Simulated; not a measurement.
## Stationary points along a deformation path in NaScSe₂

The calculation used DFT PBE, scalar-relativistic, plane waves, PAW. Cutoff 420 eV, Γ-centred 9×9×9 k-points, Gaussian smearing of 0.05 eV. No spin polarisation. Energies are free energies at this smearing, counted from the undisturbed cell; pressure is positive in compression.

The starting cell (as given, not relaxed at this level; it stands at 1.0 GPa, and it needn't be the usual structure):

```
CELL_PARAMETERS angstrom
1.95955 1.13135 6.90267
-1.95955 1.13135 6.90267
0.00000 -2.26269 6.90267
ATOMIC_POSITIONS crystal
Na 0.00000 0.00000 0.00000
Sc 0.50000 0.50000 0.50000
Se 0.23958 0.23958 0.23958
Se 0.76042 0.76042 0.76042
```

At fixed volume and fractional coordinates, lengths along (0.000, 0.000, 1.000) are scaled against those across it; ρ is that ratio over its starting value. V = 22.954 Å³/atom. Δσ is the stress along the axis less the mean stress across it (compression positive).

| ρ | ΔE (meV/atom) | Δσ (GPa) | space group |
| --- | --- | --- | --- |
| 0.800 | 109.5 | 8.94 | R-3m |
| 0.850 | 62.3 | 7.29 | R-3m |
| 0.920 | 17.9 | 4.27 | R-3m |
| 0.960 | 4.6 | 2.25 | R-3m |
| 1.000 | 0.0 | 0.05 | R-3m |
| 1.050 | 6.5 | -2.92 | R-3m |
| 1.100 | 26.5 | -6.11 | R-3m |
| 1.200 | 105.2 | -13.07 | R-3m |
| 1.300 | 232.8 | -19.90 | R-3m |

Question: How does the stress give the slope of the energy, and where is the energy stationary?

Answer: Along the path d ln(length) is 2/3 d ln ρ on the axis and −1/3 d ln ρ across it, so dE/d ln ρ = −(2/3) V Δσ: the energy falls with ρ where Δσ is positive. Δσ vanishes or changes sign between ρ = 1.000 and 1.050, a minimum (near 1.00 by linear interpolation). Pairs of stationary points between two samples would go unseen, and could change a minimum read from distant neighbours into a maximum.

Question: Integrate that slope from ρ = 1 to 1.200 by the trapezoid rule.

Answer: With V/N in Å³ and 1 eV/Å³ = 160.2 GPa the slopes at ρ = 1.000, 1.050, 1.100, 1.200 are -5, 279, 584, 1249 meV/atom per unit of ln ρ. The steps add 6.7 + 20.1 + 79.7 = 106.4 meV/atom, against 105.2 from the energies; the trapezoid rule misses the curvature of the slope within each step.

Forces appear on the atoms along this scan, and letting them relax would lower the energy and soften the response. The gap closes along the scan, which can put kinks into the curve.

Cost: 9 of the runs behind this (PBE single point; inputs of 4 atoms) needed 3.9 to 4.6 s of wall time each (median 4 s), on one thread (processor not recorded). The program was a development build.
